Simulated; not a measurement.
## InP under changes of volume

One of the cells (25.728 Å³/atom); the others are scaled copies at fixed shape and fractional positions:

```
CELL_PARAMETERS angstrom
4.16811 0.00000 0.00000
-2.08406 3.60969 0.00000
0.00000 0.00000 6.83999
ATOMIC_POSITIONS crystal
In 0.33333 0.66667 0.00020
In 0.66667 0.33333 0.50020
P 0.33333 0.66667 0.37480
P 0.66667 0.33333 0.87480
```

Measurements of this composition are mostly on another form, of space group No. 216.

```yaml
Program: an electronic-structure code
Functional: r2SCAN
Potentials_or_basis: all-electron LAPW, scalar-relativistic
Cutoff: 220 eV (chosen from the basis error)
Basis_error_allowed: 0.002 eV/atom
k_mesh: 7 × 7 × 4
Occupations: fermi-dirac, width 0.05 eV
Spin: no spin polarisation
```

```csv
volume (Å³/atom),energy over the lowest point (meV/atom),pressure (GPa),gap on the mesh (eV),largest force (eV/Å)
24.184,22.88,5.0,1.48,0.018
24.699,9.96,3.2,1.35,0.012
25.213,2.51,1.5,1.23,0.007
25.728,0.00,0.1,1.11,0.002
26.242,1.88,-1.2,0.99,0.003
26.757,7.69,-2.4,0.87,0.007
27.272,?,?,?,?
```

Problem. What does the run at 27.272 Å³/atom give?

Solution. Energy over the lowest point 17.05 meV/atom; pressure -3.4 GPa; gap on the mesh 0.76 eV; largest force 0.011 eV/Å.

Worked out: A Birch-Murnaghan fit of order 3 (a polynomial in V^(-2/3)) to the other rows has its minimum at 25.76 Å³/atom with B0 = V·E''(V) = 68 GPa and B' = 4.5 at fixed shape and positions, which overstates the stiffness. It gives 17.04 meV/atom at 27.272 Å³/atom, against the run's 17.05, and -dE/dV = -3.4 GPa, against -3.4. A straight line through the other rows of the gap, of slope -6.01 eV per unit of ln V (its deformation potential), extrapolates to 0.76 eV, against the run's 0.76.

Energies are extrapolated to zero smearing.

Caveats: spin-orbit coupling is left out, which moves the levels of the heavy elements; an odd mesh through Γ misses points on the zone boundary, where band edges often lie (some runs).

Time and hardware: 7 timed runs behind this (r2SCAN single point; inputs of 4 atoms) took 23 to 24 s of wall time each (median 23 s), on 2 threads of Arm Neoverse V1. Launch command: `dft run input.yaml --threads 2 --pin off --max-ram 6144MiB --backend cpu --events-out ev --progress --plain --runs-dir out`. The hosts were shared with other jobs. The program was a development build.
